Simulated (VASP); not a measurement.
# TlBr (Pm-3m) in VASP: dielectric tensor with LDA

Aim: the dielectric tensor of TlBr with LDA.

All numbers are computed with VASP 6.6.1; they aren't measurements. Logs are shortened: lines on timing, memory, paths and dates and some standing lists are left out, and cuts for length are marked.

## 1. The cell of the first run

The structure is cubic, space group Pm-3m (No. 221). Conventional cell: a = 3.980 Å, b = 3.980 Å, c = 3.980 Å, α = 90.00°, β = 90.00°, γ = 90.00°. Tl (site symmetry m-3m) has 8 Br at 3.45 Å and 6 Tl at 3.98 Å within 4.5 Å. Br (site symmetry m-3m) has 8 Tl at 3.45 Å and 6 Br at 3.98 Å within 4.5 Å.

## 2. Dielectric tensor, LDA

INCAR reads:

```
SYSTEM = TlBr
PREC = Accurate
ENCUT = 400
EDIFF = 1E-8
ISMEAR = 0
SIGMA = 0.01
LREAL = .False.
LASPH = .True.
NELM = 120
ALGO = Normal
ISIF = 2
LWAVE = .False.
LCHARG = .False.
GGA = CA
LEPSILON = .True.
GGA_COMPAT = .False.
```

KPOINTS reads:

```
regular mesh
0
Gamma
  6 6 6
  0 0 0
```

POSCAR reads:

```
TlBr
1.0
    3.9800000000      0.0000000000      0.0000000000
    0.0000000000      3.9800000000      0.0000000000
    0.0000000000      0.0000000000      3.9800000000
Tl Br
1 1
Direct
    0.0000000000      0.0000000000      0.0000000000
    0.5000000000      0.5000000000      0.5000000000
```

Potentials or basis: VASP PAW LDA potentials, release 64 (Tl_d, Br).

Started as:

```
$ cat potpaw_LDA.64/Tl_d/POTCAR potpaw_LDA.64/Br/POTCAR > POTCAR
$ mpirun -np 1 vasp_std > vasp.out
```

OUTCAR:

```text
SYSTEM = TlBr
   PREC = Accurate
   ENCUT = 400
   EDIFF = 1E-8
   ISMEAR = 0
   LREAL = .False.
   LASPH = .True.
   NELM = 120
   ISIF = 2
   GGA = CA
   LEPSILON = .True.

 ion  position               nearest neighbor table
   1  0.000  0.000  0.000-   2 3.45   2 3.45   2 3.45   2 3.45   2 3.45   2 3.45   2 3.45   2 3.45

   2  0.500  0.500  0.500-   1 3.45   1 3.45   1 3.45   1 3.45   1 3.45   1 3.45   1 3.45   1 3.45

  LATTYP: Found a simple cubic cell.
 ALAT       =     3.9800000000

  Lattice vectors:

 A1 = (   3.9800000000,   0.0000000000,   0.0000000000)
 A2 = (   0.0000000000,   3.9800000000,   0.0000000000)
 A3 = (   0.0000000000,   0.0000000000,   3.9800000000)

Analysis of symmetry for initial positions (statically):
=====================================================================
 Subroutine PRICEL returns:
 Original cell was already a primitive cell.

 Routine SETGRP: Setting up the symmetry group for a
 simple cubic supercell.

 Subroutine GETGRP returns: Found 48 space group operations
 (whereof 48 operations were pure point group operations)
 out of a pool of 48 trial point group operations.

The static configuration has the point symmetry O_h .

Analysis of symmetry for dynamics (positions and initial velocities):
=====================================================================
 Subroutine PRICEL returns:
 Original cell was already a primitive cell.

 Routine SETGRP: Setting up the symmetry group for a
 simple cubic supercell.

 Subroutine GETGRP returns: Found 48 space group operations
 (whereof 48 operations were pure point group operations)
 out of a pool of 48 trial point group operations.

The dynamic configuration has the point symmetry O_h .

 Subroutine INISYM returns: Found 48 space group operations
 (whereof 48 operations are pure point group operations),
 and found     1 'primitive' translations

----------------------------------------------------------------------------------------

                                     Primitive cell

[... 488 lines left out ...]
     3.980000000  0.000000000  0.000000000     0.251256281  0.000000000  0.000000000
     0.000000000  3.980000000  0.000000000     0.000000000  0.251256281  0.000000000
     0.000000000  0.000000000  3.980000000     0.000000000  0.000000000  0.251256281

 POSITION                                       TOTAL-FORCE (eV/Angst)
 -----------------------------------------------------------------------------------
      0.00000      0.00000      0.00000         0.000000      0.000000      0.000000
      1.99000      1.99000      1.99000         0.000000      0.000000      0.000000
 -----------------------------------------------------------------------------------
    total drift:                               -0.000000      0.000000      0.000000

  FREE ENERGIE OF THE ION-ELECTRON SYSTEM (eV)
  ---------------------------------------------------
  free  energy   TOTEN  =        -6.4973276617 eV

  energy  without entropy=       -6.4973276617  energy(sigma->0) =       -6.49732766

 HEAD OF MICROSCOPIC STATIC DIELECTRIC TENSOR (INDEPENDENT PARTICLE, excluding Hartree and local field effects)
 ------------------------------------------------------
           7.263201     0.000000    -0.000000
           0.000000     7.263201     0.000000
           0.000000     0.000000     7.263201
 ------------------------------------------------------

 Free energy of the ion-electron system (eV)
  ---------------------------------------------------
  ---------------------------------------------------
  free energy    TOTEN  =        -1.04576874 eV

  energy without entropy =       -1.04576874

------------------------ aborting loop because EDIFF is reached ----------------------------------------

--------------------------------------- Ionic step        2  -------------------------------------------

------------------------ aborting loop because EDIFF is reached ----------------------------------------

--------------------------------------- Ionic step        3  -------------------------------------------

 Free energy of the ion-electron system (eV)
  ---------------------------------------------------
  ---------------------------------------------------
  free energy    TOTEN  =        -1.04576873 eV

  energy without entropy =       -1.04576873

------------------------ aborting loop because EDIFF is reached ----------------------------------------

 PIEZOELECTRIC TENSOR FIELD DIRECTION 3  (e Angst)
 -----------------------------------------------------------------------------
    -0.00325  0.00000 -0.00000           (  0.00000  0.00000 -0.00000)
     0.00000 -0.00325  0.00000           (  0.00000  0.00000  0.00000)
    -0.00000  0.00000  0.00666           ( -0.00000  0.00000 -0.00001)

 PIEZOELECTRIC TENSOR FIELD DIRECTION 3  (C/m^2)
 -----------------------------------------------------------------------------
    -0.00083  0.00000 -0.00000
     0.00000 -0.00083  0.00000
    -0.00000  0.00000  0.00169

 MACROSCOPIC STATIC DIELECTRIC TENSOR (including local field effects in DFT)
 ------------------------------------------------------
           6.612181     0.000000     0.000000
          -0.000000     6.612181     0.000000
           0.000000     0.000000     6.612181
 ------------------------------------------------------

 PIEZOELECTRIC TENSOR (including local field effects)  for field in x, y, z        (e  Angst)
          XX          YY          ZZ          XY          YZ          ZX
  --------------------------------------------------------------------------------
  x     0.00000     0.00000     0.00000     0.00000     0.00000     0.00000
  y     0.00000     0.00000     0.00000     0.00000     0.00000     0.00000
  z     0.00000     0.00000     0.00000     0.00000     0.00000     0.00000

 PIEZOELECTRIC TENSOR (including local field effects)  for field in x, y, z        (C/m^2)
          XX          YY          ZZ          XY          YZ          ZX
  --------------------------------------------------------------------------------
  x     0.00000     0.00000     0.00000     0.00000     0.00000     0.00000
  y     0.00000     0.00000     0.00000     0.00000     0.00000     0.00000
  z     0.00000     0.00000     0.00000     0.00000     0.00000     0.00000

 BORN EFFECTIVE CHARGES (including local field effects) (in |e|, cummulative output)
 ---------------------------------------------------------------------------------
 ion    1
    1     2.13334    -0.00000     0.00000
    2    -0.00000     2.13334     0.00000
    3    -0.00000     0.00000     2.13334
 ion    2
    1    -2.13334     0.00000    -0.00000
    2     0.00000    -2.13334    -0.00000
    3     0.00000    -0.00000    -2.13334
```

OSZICAR:

```text
N       E                     dE             d eps       ncg     rms          rms(c)
DAV:   1     0.825099215259E+02    0.82510E+02   -0.85944E+03   592   0.100E+03
[... 13 lines left out ...]
RMM:   6    -0.104468309677E+01   -0.13665E-02   -0.56338E-05  1786   0.452E-02    0.144E-02
RMM:   7    -0.104570144120E+01   -0.10183E-02   -0.89652E-06  1762   0.170E-02    0.467E-03
RMM:   8    -0.104573403102E+01   -0.32590E-04   -0.24390E-07  1768   0.288E-03    0.225E-03
RMM:   9    -0.104577412168E+01   -0.40091E-04    0.44401E-07  1793   0.194E-03    0.252E-04
RMM:  10    -0.104576706649E+01    0.70552E-05    0.28066E-06  1608   0.363E-04    0.773E-05
RMM:  11    -0.104576865359E+01   -0.15871E-05    0.62743E-08  1366   0.136E-04    0.197E-05
RMM:  12    -0.104576873103E+01   -0.77444E-07   -0.77060E-08   590   0.447E-05    0.865E-06
```

stdout:

```text
POSCAR found type information on POSCAR TlBr
 POSCAR found :  2 types and       2 ions
 scaLAPACK will be used
 LDA part: xc-table for (Slater(with rela. corr.)+CA(PZ))
 , standard interpolation
 POSCAR, INCAR and KPOINTS ok, starting setup
 FFT: planning ... GRIDC
 FFT: planning ... GRID_SOFT
 FFT: planning ... GRID
 WAVECAR not read
 entering main loop
 Linear response reoptimize wavefunctions to high precision
 Linear response G [H, r] |phi>, progress :
  Direction:   1
 Linear response G [H, r] |phi>, progress :
  Direction:   2
 Linear response G [H, r] |phi>, progress :
  Direction:   3
 Linear response to external field (no local field effect), progress :
  Direction:   1
 dielectric tensor                  component  1 :     7.425     1.512     0.022
 Linear response to external field (no local field effect), progress :
  Direction:   2
 dielectric tensor                  component  2 :     1.512     6.941    -1.195
 Linear response to external field (no local field effect), progress :
  Direction:   3
 dielectric tensor                  component  3 :     0.022    -1.195     7.424
 Linear response to external field, progress :
  Direction:   1
 dielectric tensor                  component  1 :     6.612     0.616    -0.373
 Linear response to external field, progress :
  Direction:   2
 dielectric tensor                  component  2 :     0.618     6.612    -0.375
 Linear response to external field, progress :
  Direction:   3
 dielectric tensor                  component  3 :     0.221     0.022     6.612
 Born effective charges drift removed
```

Run time: 1.7 min. Hardware: 1 thread of Intel Xeon Platinum 8488C (Sapphire Rapids), shared host; peak memory 0.19 GiB.

What came out:

- Band gap on the k mesh: 1.65 eV, direct
- Electronic dielectric tensor (diagonal): 6.61
- Born charges (mean of the diagonal): Tl +2.13; Br -2.13 e

Electronic dielectric tensor:
```
6.61 0.00 0.00
0.00 6.61 0.00
0.00 0.00 6.61
```

Born effective charge tensors (e):
atom 1, Tl
```
2.13 0.00 0.00
0.00 2.13 0.00
0.00 0.00 2.13
```
atom 2, Br
```
-2.13  0.00  0.00
 0.00 -2.13  0.00
 0.00  0.00 -2.13
```

Caveat: spin-orbit coupling is left out, which moves the levels of the heavy elements. A k mesh can miss the band edges.
